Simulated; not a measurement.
**Ti5Al2C3: a faulty run and its cure**

Someone meant to compute Ti5Al2C3 with PBE, plane waves and PAW and wrote this input.

```yaml
crystal:
  lattice:
    - [1.5365681492, 0.8871380346, 16.2062720596]
    - [-1.5365681492, 0.8871380346, 16.2062720596]
    - [0.0, -1.7742760691, 16.2062720596]
  atoms:
    - { symbol: Ti, position: [0.5, 0.5, 0.5] }
    - { symbol: Ti, position: [0.784806, 0.784806, 0.784806] }
    - { symbol: Ti, position: [0.690151, 0.690151, 0.690151] }
    - { symbol: Ti, position: [0.309849, 0.309849, 0.309849] }
    - { symbol: Ti, position: [0.215194, 0.215194, 0.215194] }
    - { symbol: Al, position: [0.596098, 0.596098, 0.596098] }
    - { symbol: Al, position: [0.403902, 0.403902, 0.403902] }
    - { symbol: C, position: [0.860022, 0.860022, 0.860022] }
    - { symbol: C, position: [0.139978, 0.139978, 0.139978] }
    - { symbol: C, position: [0.0, 0.0, 0.0] }
basis:
  ecutwfc: 420
kpoints:
  mp_grid: { grid: [12, 12, 12] }
hamiltonian:
  xc: pbe
  hubbard: { sites: [{ species: Al, l: d, u_eff: 4.0 }] }
scf:
  occupations: { method: gaussian, width: 0.1 }
output:
  forces: true
  stress: true
  eigenvalues: true
```

Command:

```bash
dft run input.yaml --threads 2 --pin off --max-ram 5120MiB --backend cpu --events-out ev --progress --plain --runs-dir out
```

From the log:

```text
Error: inconsistent input (hamiltonian.hubbard.sites[].l, hamiltonian.hubbard.sites[].shell): the file of Al doesn't list 3d, and it can't be added: PBE doesn't bind the shell 3d of the free atom, whose level lies at +0.50 eV. Type an atom or ion with it (hamiltonian.pseudopotentials.projection_atoms), take another file or name another shell
```

Task: Which fault does the input hold?
A. No empty bands beside a smearing
B. A cutoff meant in rydberg typed as eV
C. A Hubbard U on a shell that the atom lacks
D. A functional's name that the program doesn't know
E. Cartesian positions typed as fractional ones

Result: C. The term needs an orbital to project on. The cure is the entry removed.

The change to the input:

```diff
 hamiltonian:
-  hubbard: { sites: [{ species: Al, l: d, u_eff: 4.0 }] }
```

Result of the mended run: a pressure of 0.36 GPa, a largest force of 0.172 eV/Å, no gap.

The mended run took 98 s on 2 threads of Arm Neoverse N1, on a shared host, peak memory 1 GiB.